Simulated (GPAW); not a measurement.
Runs of GPAW 26.7.0 on TiMo. Symmetry: Cmmm, No. 65, orthorhombic system. Conventional cell: a = 3.187 Å, b = 4.721 Å, c = 4.251 Å, α = 90.00°, β = 90.00°, γ = 90.00°. Mo (site symmetry mmm) has 4 Ti at 2.66 Å and 4 Mo at 2.85 Å as nearest neighbours. Around Ti (site symmetry mmm) lie 4 Mo at 2.66 Å and 4 Ti at 2.85 Å. The cell comes from a database or a generator and needn't be the stable form of this composition.

| task | level | potentials or basis | k mesh | cutoff (eV) | eigensolver | band path | band points | eta | response ecut | gap on the mesh (eV) | pressure (GPa) |
| --- | --- | --- | --- | --- | --- | --- | --- | --- | --- | --- | --- |
| single point | LDA | the program's PAW data sets (release 1.2.1) made for this functional, pw | 10 × 10 × 6 | 600 | - | - | - | - | - | none | -11.7 |
| single point | PBEsol | PAW data sets generated in the run's folder for this functional, pw | 10 × 10 × 6 | 600 | - | - | - | - | - | none | (b) |
| single point | BLYP | PAW data sets generated in the run's folder for this functional, pw | 10 × 10 × 6 | 600 | davidson | - | - | - | - | none | 5.0 |
| band structure | PBEsol | PAW data sets generated in the run's folder for this functional, pw | 8 × 8 × 5 | 600 | - | GXSRAZGYX1A1TY,ZT | 60 | - | - | - | -7.0 |
| band structure | LDA | the program's PAW data sets (release 1.2.1) made for this functional, pw | 8 × 8 × 5 | 600 | - | GXSRAZGYX1A1TY,ZT | 60 | - | - | - | (a) |
| single point | r2SCAN | GPAW PAW data sets (gpaw-data 1.2.1), pw | 10 × 10 × 6 | 600 | - | - | - | - | - | none | -1.5 |
| optical spectrum | LDA | the program's PAW data sets (release 1.2.1) made for this functional, pw | 8 × 8 × 5 | 400 | - | - | - | 0.1 eV | 50 eV | none | - |

Alike in all rows: no spin polarisation; cell as given; smearing fermi-dirac 0.05 eV.

Question: Estimate the missing entries.

Answer: (a) -12.0; (b) -6.8.

Caveats: the PAW data sets were made with another functional, which shifts forces and pressure a little (some runs); the intraband term hangs on this k mesh (some runs); the long-wavelength limit can be off by several per cent where d states take part (some runs).

A k mesh can miss the band edges, and the runs leave out spin-orbit coupling on Mo.

A gap of «none» marks a metal or a gap under the smearing width.

Not every run made on this cell is shown here.

Timing: 7 timed runs behind this (inputs of 2 atoms) took 32 s to 3 min of wall time each (median 45 s), on one thread of various Arm Neoverse and Intel Xeon processors. For example: BLYP single point, 32 s; LDA single point, 42 s; LDA band structure, 44 s; PBEsol band structure, 45 s; PBEsol single point, 69 s; r2SCAN single point, 1.9 min. Each time covers all that its run computed. The hosts were shared, so the times are rough.
